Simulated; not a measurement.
# Pb: a single-point run

Wanted: a converged single-point run for Pb, and a check of what comes out.

The COD entry's cell or inner coordinates are ideal or old and differ from later refinements, so a difference from it is no clean test against experiment.

Method: DFT, PBE, all-electron LAPW, scalar-relativistic.

**What is known from experiment.**

Face-centred cubic lead: measured values for comparison with calculation

The experimental lattice constant is quoted as 4.95 Å [5] and the nearest-neighbour distance as 3.5 Å [7]; the two agree geometrically. The former matches the usual room-temperature constant, which thermal expansion and zero-point motion put roughly 0.04 Å above that of a static lattice.

X-ray photoemission places Pb 4f₇/₂ at 136.86 eV below the Fermi level in a sputter-cleaned foil [1], and at 136.9 eV in a film of nominally 8 nm on the carbon buffer layer of SiC, at room temperature [2]. The film's 4f spin-orbit splitting is 4.86 eV [2], a direct check on the treatment of the core. In a partly oxidised Sn-Pb deposit on silicon, the metallic components lie at 136.9 and 141.9 eV, with C 1s set to 284.5 eV [3]. Their separation of 5.0 eV is a less suitable reference for pure lead, since the deposit is mixed and its spectrum also holds oxide components.

Tunnelling at 2.1 K between a silver-capped lead tip and film shows strong-coupling features at 4.5 and 8.5 meV, measured from the gap edge at 2Δ and matched to transverse and longitudinal phonons [4]. They are best set beside peaks in the phonon density of states, not single modes.

The superconducting transition lies at about 7.24 K in the resistance of a 200 nm film [9], and is quoted as 7.2 K for elemental lead at ambient pressure [5]. The specific-heat jump of 44.6 ± 0.5 mJ/mol/K comes from AC calorimetry in a pressure cell, which the source calls semi-quantitative because of the pressure medium and addenda [5]. The stated error is therefore no measure of absolute accuracy, and the value lies below the 52.9 to 57.5 mJ/mol/K that the source cites from the literature, which are the better reference.

The resistivity of a 50 nm film rises by 27.8 μΩ cm between 7 and 300 K, against a published bulk value of 21 μΩ cm [6]; it is a doubtful test of bulk transport.

Photoemission below 70 K from films on Bi-terminated Si(111) gives in-plane quantum-well masses of 2.75, 3.17 and 2.09 mₑ at 10, 12 and 19 monolayers; the 12-layer state lies 690 meV below the Fermi level [8]. These call for slab calculations that include the interface.

Sources

[1] "Unusual Valence State in the Antiperovskites Sr$_3$SnO and Sr$_3$PbO Revealed by X-ray Photoelectron Spectroscopy" (2019, arXiv:1909.12270)
[2] "Momentum microscopy of Pb-intercalated graphene on SiC: charge neutrality and electronic structure of interfacial Pb" (2022, arXiv:2204.07650)
[3] "Sn/Pb ratio variation in spherical structures deposited on silicon surface using plasma focus" (2023, doi:10.1016/j.heliyon.2023.e17098)
[4] "Josephson scanning tunneling microscopy: A local and direct probe of the superconducting order parameter" (2009, arXiv:0909.3112)
[5] "Use of Cernox thermometers in AC specific heat measurements under pressure" (2019, arXiv:1901.05089)
[6] "Vortex configurations in a Pb/Cu microdot with a 2x2 antidot cluster" (1998, arXiv:cond-mat/9806072)
[7] "On the floating of the topological surface state on top of a thick lead layer: The case of the Pb/Bi2Se3 interface" (2023, arXiv:2308.13316)
[8] "Controlling the effective mass of quantum well states in Pb/Si(111) by interface engineering" (2010, arXiv:1010.5371)
[9] "Experimental verification of contact-size estimates in point-contact spectroscopy on superconductor/ferromagnet heterocontacts" (2012, arXiv:1209.2821)

This is context; the session makes no direct comparison.

### Step 1. The system as given

The structure is cubic, space group Fm-3m (No. 225). Conventional cell: a = 4.940 Å, b = 4.940 Å, c = 4.940 Å, α = 90.00°, β = 90.00°, γ = 90.00°. Pb (site symmetry m-3m) is surrounded by 12 Pb at 3.49 Å.

Structure file:

```
Pb
1.0
     0.00000    2.46980    2.46980
     2.46980    0.00000    2.46980
     2.46980    2.46980    0.00000
Pb
1
Cartesian
  0.0000 0.0000 0.0000
```

### Step 2. Running it

The input, input.yaml:

```yaml
crystal:
  lattice:
    - [0.0, 2.4698, 2.4698]
    - [2.4698, 0.0, 2.4698]
    - [2.4698, 2.4698, 0.0]
  atoms:
    - { symbol: Pb, position: [0.0, 0.0, 0.0] }
kpoints:
  mp_grid: { grid: [13, 13, 13] }
scf:
  occupations: { method: fermi_dirac, width: 0.08 }
  mixing: { algorithm: anderson, beta: 0.95, ndim: 1, preconditioner: none }
  max_iter: 80
hamiltonian:
  xc: pbe
  pseudopotentials:
    kind: all_electron
    lapw: { basis_error: 0.00025 }
    nuclear_model: point
output:
  forces: true
  stress: true
  eigenvalues: true
```

Run with:

```bash
> dft run input.yaml --threads 1 --pin off --max-ram 2048MiB --backend cpu --events-out ev --progress --plain --runs-dir out
```

**Question.** How will this run end, and is anything wrong with its input?

The run converged and reported no error. Convergence says nothing about whether the input makes sense.

The suspect setting: scf.mixing.algorithm is anderson; scf.mixing.beta is 0.95; scf.mixing.ndim is 1; scf.mixing.preconditioner is none. The risk: mixing too aggressive. Here it converged all the same; such a setting changes the road, not the converged state. Several mixing settings were changed at once, so this run can't tell how much each is to blame.

To check: delete scf.mixing.algorithm, scf.mixing.beta, scf.mixing.ndim and scf.mixing.preconditioner (the default then holds).

Of two timed runs behind this, the shorter needed 3.5 s of wall time and the longer 49 s, on one thread of AMD EPYC 9R45 (Zen 5). The hosts were shared, and the program was a development build.
